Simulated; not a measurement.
input.yaml

```yaml
crystal:
  lattice:
    - [3.921128, 0.0, 0.0]
    - [0.0, 3.921128, 0.0]
    - [0.0, 0.0, 3.921128]
  atoms:
    - { symbol: Nb, position: [0.0, 0.0, 0.0] }
    - { symbol: Ru, position: [0.0, 0.5, 0.5] }
    - { symbol: Ru, position: [0.5, 0.0, 0.5] }
    - { symbol: Ru, position: [0.5, 0.5, 0.0] }
basis:
  ecutwfc: 420
kpoints:
  mp_grid: { grid: [12, 12, 12] }
hamiltonian:
  xc: pbesol
scf:
  occupations: { method: gaussian, width: 0.1 }
output:
  forces: true
  stress: true
  eigenvalues: true
  populations: true
```

Command:
```bash
dft run input.yaml --threads 1 --pin off --max-ram 1331MiB --backend cpu --events-out ev --progress --plain --runs-dir out
```

The calculation used an electronic-structure code, DFT PBEsol, scalar-relativistic, plane waves, PAW.

Abridged output (final results; tables in files aren't shown):

```
SCF 1 converged in 6 iterations: F = -21945.326418 eV  dr2 = 6.84e-8
SCF converged after 6 iterations
Free energy (F): -21945.326418 eV
Harris-Foulkes:  -21945.326418 eV  (|F-HF|=2.49e-8)
Internal energy: -21945.305195 eV  (E = F + TS)
E sigma→0 (E₀):  -21945.315807 eV
Entropy (-TS):   -0.021223 eV (-5.306 meV/atom)
Fermi energy:    20.733247 eV
--- Per-component energies (eV) ---
  E_band       = -298.848882
  E_kinetic    = 1933.680113
  E_local      = -4751.953944  (includes V_loc(G=0)·N_el)
  E_nonlocal   = 1155.162311
  E_hartree    = 1533.599098
  E_xc         = -741.467990
  E_vxc        = -926.600429  (∫ρ·V_xc dr)
  E_paw        = -13215.975081  (= ΣΔE_a)
  E_vpaw       = -776.323199  (= ΣTr[D̂ρ^β])
  E_aug_tail   = -0.000520  (compensation charges beyond the density's cutoff)
  E_ewald      = -7859.297780
  E_core_change = 0.948597  (= ΣΔE_core)
  E_smearing   = -0.021223  (= −TS)
--- Forces (eV/Å), atoms counted from 1 ---
  atom   1  Nb     0.00000000     0.00000000     0.00000000
  atom   2  Ru     0.00000000     0.00000000     0.00000000
  atom   3  Ru     0.00000000     0.00000000     0.00000000
  atom   4  Ru     0.00000000     0.00000000     0.00000000
--- Stress (GPa, compression-positive) ---
      -14.099217       0.000000       0.000000
        0.000000     -14.099217       0.000000
        0.000000       0.000000     -14.099217
  P = ⅓ Tr σ = -14.0992 GPa (-140.992 kbar)
--- Band table (eV; the first three rows and the last of 84) ---
  k-point 0: bands = ["-51.6260", "-51.5069", "-51.5069", "-33.9576", "-21.8578", "-21.8578", "-21.8578", "-21.5047", "-21.5047", "-21.5047", "-21.3405", "-21.3405", "-21.3405", "-10.0341", "-10.0341", "-10.0341", "13.6355", "15.3039", "15.3039", "15.4455", "15.8867", "15.8867", "15.8867", "19.0473", "19.0473", "19.0473", "21.1829", "21.1829", "22.4267", "22.9177", "22.9177", "22.9177", "24.2125", "24.2125", "24.5328", "24.5328", "24.5328"]
  k-point 1: bands = ["-51.6242", "-51.5087", "-51.5069", "-33.9577", "-21.8527", "-21.8527", "-21.8492", "-21.5063", "-21.5063", "-21.5053", "-21.3495", "-21.3441", "-21.3441", "-10.0393", "-10.0354", "-10.0354", "13.7301", "15.3666", "15.3765", "15.5065", "15.9275", "15.9531", "15.9531", "18.9764", "19.0956", "19.0956", "21.1041", "21.1992", "22.3427", "22.5017", "22.5017", "22.9180", "23.8728", "24.1352", "24.2573", "24.2573", "24.4509"]
  k-point 2: bands = ["-51.6190", "-51.5139", "-51.5069", "-33.9581", "-21.8379", "-21.8379", "-21.8238", "-21.5114", "-21.5114", "-21.5070", "-21.3759", "-21.3538", "-21.3538", "-10.0535", "-10.0389", "-10.0389", "14.0071", "15.5390", "15.5872", "15.6876", "16.0483", "16.1511", "16.1511", "18.7745", "19.2364", "19.2364", "20.8794", "21.2422", "21.6588", "21.6588", "22.0909", "22.9188", "23.0657", "23.7758", "23.7758", "23.9359", "24.1433"]
  k-point 83: bands = ["-51.5459", "-51.5459", "-51.5459", "-33.9544", "-22.0461", "-21.7940", "-21.7940", "-21.7940", "-21.3837", "-21.3837", "-21.3272", "-21.3272", "-21.3272", "-10.0557", "-10.0557", "-10.0557", "15.5623", "15.5623", "15.5623", "15.8448", "18.5642", "18.5642", "18.5642", "18.9587", "18.9587", "18.9587", "19.3542", "19.3542", "21.6936", "22.2312", "22.2312", "22.2312", "22.4697", "22.4697", "22.4697", "24.0450", "24.0450"]
--- Löwdin populations: 4 sites ---
  site symbol q [e]
     0     Nb     12.8550
     1     Ru     15.9398
     2     Ru     15.9398
     3     Ru     15.9398
  spilling = 0.005337 (of n_electrons = 61.000000)
```

The run converged.

The PBEsol single point behind this (4 atoms in its input) took 23 s on one thread (processor not recorded). The program was a development build.
